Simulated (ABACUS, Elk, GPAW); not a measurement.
Cost and result for the equilibrium volume of ZnS

Symmetry: F-43m, No. 216, cubic system. Conventional cell: a = 5.404 Å, b = 5.404 Å, c = 5.404 Å, α = 90.00°, β = 90.00°, γ = 90.00°. Around Zn (site symmetry -43m) lie 4 S at 2.34 Å. S (site symmetry -43m) is surrounded by 4 Zn at 2.34 Å.

| rung | level | program and potentials | cutoff (eV) | k mesh | smearing | core time | chip | equilibrium volume (Å³/atom) | notes |
| --- | --- | --- | --- | --- | --- | --- | --- | --- | --- |
| GGA + dispersion | revPBE+D3(zero damping) | GPAW, the program's PAW data sets (release 1.2.1) made for this functional | 600 | 7 × 7 × 7 | fermi-dirac 0.05 | 59 s | Intel Xeon Platinum 8488C Sapphire Rapids | 19.28 | - |
| GGA + dispersion | PBEsol+D4 | GPAW, PAW data sets generated for this functional | 600 | 7 × 7 × 7 | fermi-dirac 0.05 | 63 s | Intel Xeon Platinum 8488C Sapphire Rapids | 18.88 | - |
| GGA + dispersion | PBEsol+D3(zero damping) | GPAW, PAW data sets generated for this functional | 600 | 7 × 7 × 7 | fermi-dirac 0.05 | 96 s | Intel Xeon Platinum 8259CL Skylake/Cascade Lake | 18.72 | - |
| GGA | PW91 | GPAW, PAW data sets generated for this functional | 600 | 7 × 7 × 7 | fermi-dirac 0.05 | 1.8 min | Intel Xeon Platinum 8259CL Skylake/Cascade Lake | 20.08 | - |
| GGA | PBEsol | ABACUS, PseudoDojo NC SR 0.4.1 PBEsol standard, plane waves | 1143 | 9 × 9 × 9 | fermi-dirac 0.05 | - | - | 19.20 | - |
| GGA | PBE | GPAW, SG15 ONCV 1.2 | 1100 | 7 × 7 × 7 | fermi-dirac 0.05 | 3.4 min | Intel Xeon Platinum 8259CL Skylake/Cascade Lake | 20.22 | - |
| GGA | PBEsol | Elk, all-electron APW+lo, large basis | - | 9 × 9 × 9 | fermi-dirac 0.05 | - | - | 19.22 | - |

Times are single runs on shared hosts and different chips, so they are rough; meshes, cutoffs and the tasks' sizes weigh on the time. Task: equation of state. All rows: no spin polarisation. Smearing widths are in eV. Meshes differ between rows, which moves values too. Meshes are those of the run's cell of 2 atoms unless a note names another. Misses use the values as printed. Runs on faulty files, with rough fits or with known faults for this quantity aren't shown. No row holds spin-orbit coupling.

Measured: 19.8 Å³/atom (pmc:11595366, doi:10.3390/ma17225622).

Q: Which of the timed runs is the cheapest that comes within 1.5 % of the measured equilibrium volume?

A: PW91 (GPAW, PAW data sets generated for this functional): 20.08 Å³/atom in 1.8 min. One crystal doesn't make the level reliable, since errors can cancel. The runs are for a static lattice, while measurements hold temperature and zero-point motion.

The volumes follow how strongly each functional favours inhomogeneous densities. PBE and PW91 weaken the polar covalent Zn–S bonds slightly and lie above experiment, while PBEsol, with its softer gradient dependence of exchange, contracts the lattice below it. The all-electron value of 19.22 Å³/atom and the pseudopotential value of 19.20 Å³/atom nearly coincide, so the PBEsol underestimate belongs to the functional rather than to the treatment of the core.

Dispersion adds attraction between polarisable ions and so worsens an already compact PBEsol lattice. The milder contraction with D4 than with D3 probably reflects its charge-dependent coefficients, which lower the polarisability assigned to cationic Zn, though damping may also contribute. revPBE is more repulsive than PBE, so its small volume with D3 suggests a large dispersion contraction.

PW91 and PBE are close relatives, and their small difference here doesn't establish PW91 as the better functional. Lattice vibrations normally expand such a crystal, which would move both further from experiment and bring plain PBEsol closer.
